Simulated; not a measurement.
Structure: Sr₃Ti₂O₇ (I4/mmm) from a database structure, at its r2SCAN minimum. Space group I4/mmm (No. 139), tetragonal; a = 3.902 Å, c = 20.343 Å in the conventional setting, 12.91 Å³ an atom. Sr is surrounded by 9 O at 2.48–2.77 Å; Sr is surrounded by 12 O at 2.76 Å; Ti is surrounded by 6 O at 1.95–1.98 Å; O is surrounded by 2 Ti at 1.95 Å and 4 Sr at 2.65–2.76 Å; O is surrounded by 1 Ti at 1.95 Å and 5 Sr at 2.48–2.77 Å; O is surrounded by 2 Ti at 1.98 Å and 4 Sr at 2.76 Å.

```yaml
crystal:
  lattice:
    - [-1.95105, 1.95105, 10.17172]
    - [1.95105, -1.95105, 10.17172]
    - [1.95105, 1.95105, -10.17172]
  atoms:
    - { symbol: Sr, position: [0.31568, 0.31568, 0.00000] }
    - { symbol: Sr, position: [0.50000, 0.50000, 0.00000] }
    - { symbol: Sr, position: [0.68432, 0.68432, 0.00000] }
    - { symbol: Ti, position: [0.09756, 0.09756, 0.00000] }
    - { symbol: Ti, position: [0.90244, 0.90244, 0.00000] }
    - { symbol: O, position: [0.40387, 0.90387, 0.50000] }
    - { symbol: O, position: [0.80645, 0.80645, 0.00000] }
    - { symbol: O, position: [0.00000, 0.00000, 0.00000] }
    - { symbol: O, position: [0.09613, 0.59613, 0.50000] }
    - { symbol: O, position: [0.59613, 0.09613, 0.50000] }
    - { symbol: O, position: [0.90387, 0.40387, 0.50000] }
    - { symbol: O, position: [0.19355, 0.19355, 0.00000] }
```

The questions ask for values computed with an electronic-structure code on this geometry. Calculated for a static, non-magnetic cell.

**Question.** Is there a gap with PBE, and of what kind?

**Answer.** With PBE the valence top lies at X and the conduction bottom at Γ, 1.97 eV higher; the smallest vertical gap, at Γ, is 2.23 eV.

**Question.** Estimate the gap with r2SCAN on 10×10×10.

**Answer.** With r2SCAN the valence top lies at X and the conduction bottom at Γ, 2.35 eV higher; the smallest vertical gap, at Γ, is 2.62 eV. The gap differs by +0.38 eV from PBE's.

**Question.** How does the gap change from PBE to HSE06 (6×6×6)?

**Answer.** With HSE06 the valence top lies at X and the conduction bottom at Γ, 3.44 eV higher; the smallest vertical gap, at Γ, is 3.73 eV. The gap differs by +1.47 eV from PBE's.

**Question.** What does PBE0 give for the gap (6×6×6 mesh)?

**Answer.** The PBE0 gap is indirect, 4.18 eV (X to Γ), below the direct gap of 4.46 eV at Γ. The gap differs by +2.21 eV from PBE's.

**Question.** Relaxed again with PBEsol, is the cell stable at the zone centre, and where do its optical modes lie?

**Answer.** All optical modes at Γ are real, from 82 to 683 cm⁻¹ without the longitudinal term; this says nothing of other wave vectors. With the long-range field the highest mode reaches 737 cm⁻¹.

**Question.** What do these levels agree on?

**Answer.** r2SCAN covers 26 % of the step from PBE to HSE06. All these functionals give a gap of the same kind, indirect.

Cost: 9 timed runs behind this took 8.6 s to 4.8 min of wall time each (median 26 s), on one NVIDIA H100 GPU, with 2 threads of AMD EPYC 7R13 (Zen 3). For example: PBE band structure (12 atoms), 8.6 s; r2SCAN single point (12 atoms), 15 s; r2SCAN relaxation (12 atoms), 26 s; PBEsol relaxation (12 atoms), 53 s; PBE0 single point (12 atoms), 3.7 min; PBEsol phonon run, 4.8 min. The times give a sense of scale, and aren't a controlled comparison. The hosts were shared, and the program was a development build.
